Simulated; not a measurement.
Crystal: NiO2.

```
Ni O
1.0
     1.40213    0.80952    6.97429
    -1.40213    0.80952    6.97429
     0.00000   -3.23808   13.94859
Ni O
2 4
Direct
  0.00000 0.00000 0.00000
  0.00000 0.00000 0.50000
  0.37879 0.37879 0.18939
  0.37879 0.37879 0.68939
  0.62121 0.62121 0.31061
  0.62121 0.62121 0.81061
```

The cell comes from a database or a generator and needn't be the stable form of this composition.

The cell isn't the ideal one: another cell of the same crystal, with 6 atoms.

Base run:

| Property | Result |
| --- | --- |
| Program | unnamed code |
| Functional | PBEsol |
| Potentials or basis | built-in PAW |
| Cutoff | 420 eV |
| Density cutoff | 1680 eV |
| k mesh | 11 × 11 × 6 |
| Occupations | fermi-dirac, width 0.05 eV |
| Spin | collinear spin, antiferromagnetic start |
| Starting moments | [1.0, -1.0, 0.0, 0.0, 0.0, 0.0] μB |
| Hubbard terms | Ni d U = 3.5 eV |

Its results: band gap on the k mesh 1.79 eV; pressure -3.5 GPa; net moment 0.00 μB per cell; largest force 0.375 eV/Å.

The run is repeated on the same cell with these changes: functional from PBEsol to r2SCAN; cutoff from 420 eV to 500 eV; density cutoff from 1680 eV to 2000 eV; occupations from fermi-dirac, width 0.05 eV to gaussian, width 0.01 eV. What comes out?

Band gap on the k mesh 2.08 eV; pressure -4.0 GPa; net moment 0.00 μB per cell; largest force 0.366 eV/Å.

Caveats: the magnetic or orbital state may not be the lowest; the PAW data sets come from PBE, with cores solved anew for the run's functional, which leaves a small shift of forces and pressure; odd divisions of the mesh miss points on the zone boundary, where band edges often lie, so the gap on the mesh can be too wide (some runs).

Not every run made on this cell is shown here.

Wall-clock times with 6 atoms in the input: PBEsol+U band structure, 3.4 min; r2SCAN+U single point, 7.6 min. They ran on one thread of Intel Xeon at 2.3 GHz. Launch command: `dft run input.yaml --threads 1 --pin off --max-ram 3584MiB --backend cpu --events-out ev --progress --plain --runs-dir out`. Each time covers all that its run computed. The hosts were shared, and the program was a development build.
